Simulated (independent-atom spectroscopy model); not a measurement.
# Yb₃In₃Ge₂Au: photon attenuation

Material: Yb₃In₃Ge₂Au, density 9.774 g/cm³ (from a cell in the Crystallography Open Database). Calculated by the mixture rule from the Elam, Ravel and Sieber tables (narrow beam).

| hν (keV) | μ/ρ (cm²/g) | half-value layer (mm) | photo (%) | coherent (%) | incoherent (%) |
| --- | --- | --- | --- | --- | --- |
| 17.48 | 68.27 | 0.0104 | 97.1 | 2.8 | 0.1 |
| 20 | 48.04 | 0.0148 | 96.5 | 3.3 | 0.2 |
| 21.2 | 41.15 | 0.0172 | 96.2 | 3.6 | 0.2 |
| 22.3 | 35.99 | 0.0197 | 95.9 | 3.9 | 0.2 |
| 30 | 25.77 | 0.0275 | 96.0 | 3.6 | 0.4 |
| 52 | 6.039 | 0.117 | 91.5 | 6.7 | 1.8 |
| 80 | 4.277 | 0.166 | 92.7 | 4.7 | 2.6 |
| 100 | 3.041 | 0.233 | 91.9 | 4.5 | 3.5 |
| 122.1 | 1.827 | 0.388 | 88.9 | 5.3 | 5.8 |
| 511 | 0.1137 | 6.24 | 32.0 | 6.0 | 62.0 |
